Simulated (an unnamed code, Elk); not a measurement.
**Response of BeS to small distortions**

```
CELL_PARAMETERS angstrom
0.00000 2.42500 2.42500
2.42500 0.00000 2.42500
2.42500 2.42500 0.00000
ATOMIC_POSITIONS crystal
Be 0.00000 0.00000 0.00000
S 0.75000 0.75000 0.75000
```

Atom numbers follow the list: Be1, S2.

The conventional cell has a = 4.850 Å, b = 4.850 Å, c = 4.850 Å, α = 90.00°, β = 90.00°, γ = 90.00°. Be (atom 1) is surrounded by 4 S at 2.10 Å. S (atom 2) has 4 Be at 2.10 Å as nearest neighbours.

The cell is COD entry 9008836, as deposited and not checked against the literature; nothing was relaxed. It is an old determination, and later ones may differ.

Method: DFT, PBE, all-electron APW+lo, Dirac cores, scalar-relativistic bands in Elk 11.2.3 with local patches.

Sampling and basis: a Γ-centred 9×9×9 k mesh, Fermi–Dirac smearing of 0.0272 eV, R·Kmax = 8 on the mean sphere radius, lmax = 10, no spin polarisation; Elk's stock basis has no local orbital for empty d or f shells, so empty levels can lie too high; the unnamed code's LAPW agrees with Elk's plain run of this crystal within 0.15 eV in the gap (where the two part, Elk's levels and gaps are left out).

Semilocal functionals give too small gaps.

x, y and z are the Cartesian axes of the cell as listed; fractional coordinates follow a strain, and an engineering shear is twice the off-diagonal strain component.

Vzz stands for the principal value of largest size of the field-gradient tensor, whatever its axis.

(1) One change gave: Vzz in 10²¹ V/m²: Be1 0 → -0.04 (η = 0.00), S2 0 → 0.62 (η = 0.00); gap on the k mesh 3.22 → 3.09 eV. Which change was it?
A. atom 2 (S) moved by (0.0000, 0.0000, 0.0400) Å
B. z strained by +2 % at fixed volume
C. z strained by +1 % at fixed volume

Results:

(1) B. For z strained by +1 % at fixed volume: Vzz in 10²¹ V/m²: Be1 0 → -0.02 (η = 0.00), S2 0 → 0.30 (η = 0.00); gap on the k mesh 3.22 → 3.15 eV. For atom 2 (S) moved by (0.0000, 0.0000, 0.0400) Å: Vzz in 10²¹ V/m²: Be1 0 → -0.08 (η = 0.92), S2 0 → -0.13 (η = 0.99); gap on the k mesh 3.22 → 3.08 eV.

Wall-clock times with 2 atoms in the input: unnamed code, 6 s on one thread of Intel Xeon 6975P-C (Granite Rapids). Each time covers all that its run computed. Some hosts were shared with other jobs. The unnamed code was a development build.
